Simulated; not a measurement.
Space group Pm-3m (No. 221). a = 3.828 Å, b = 3.828 Å, c = 3.828 Å, α = 90.00°, β = 90.00°, γ = 90.00°
| atom | site | symmetry | x | y | z |
| --- | --- | --- | --- | --- | --- |
| Sr | 1a | m-3m | 0.0000 | 0.0000 | 0.0000 |
| Fe | 1b | m-3m | 0.5000 | 0.5000 | 0.5000 |
| O | 3c | 4/mm.m | 0.0000 | 0.5000 | 0.5000 |

Equation of state of this SrFeO3 structure (not necessarily the ground state), with shape and atoms relaxed at each volume where symmetry leaves them free. It has no gap at any of these volumes. These are results of DFT r2SCAN, scalar-relativistic, plane waves, PAW, not measurements.

Plane waves to 500 eV, a k mesh through Γ of 10×10×10 on the computed 5-atom cell and Gaussian smearing (0.10 eV); collinear spin.

```json
{"V (Å³/atom)": "9.869", "E − E(largest V) (meV/atom)": "45.89", "P (GPa)": "26.42"}
{"V (Å³/atom)": "10.206", "E − E(largest V) (meV/atom)": "0.41", "P (GPa)": "17.42"}
{"V (Å³/atom)": "10.542", "E − E(largest V) (meV/atom)": "-28.16", "P (GPa)": "10.43"}
{"V (Å³/atom)": "10.879", "E − E(largest V) (meV/atom)": "-44.05", "P (GPa)": "4.79"}
{"V (Å³/atom)": "11.215", "E − E(largest V) (meV/atom)": "-48.92", "P (GPa)": "0.00"}
{"V (Å³/atom)": "11.551", "E − E(largest V) (meV/atom)": "-44.06", "P (GPa)": "-4.53"}
{"V (Å³/atom)": "11.888", "E − E(largest V) (meV/atom)": "-30.34", "P (GPa)": "-8.48"}
{"V (Å³/atom)": "12.336", "E − E(largest V) (meV/atom)": "0.00", "P (GPa)": "-13.00"}
```

Problem. Fit a third-order Birch–Murnaghan equation to E(V).

Solution. V0 = 11.20 Å³/atom, B0 = 158 GPa, B0' = 3.7.

The state reached may not be the lowest one. The cell holds one magnetic atom, so it can only be ferromagnetic; an antiferromagnetic order may lie lower.

Symmetry holds off the tilts and polar distortions that many cubic perovskites undergo.

Cost: 8 runs of about 14 core-minutes in all, on Intel Xeon Processor @ 2.50GHz (Skylake/Cascade Lake) (shared hosts).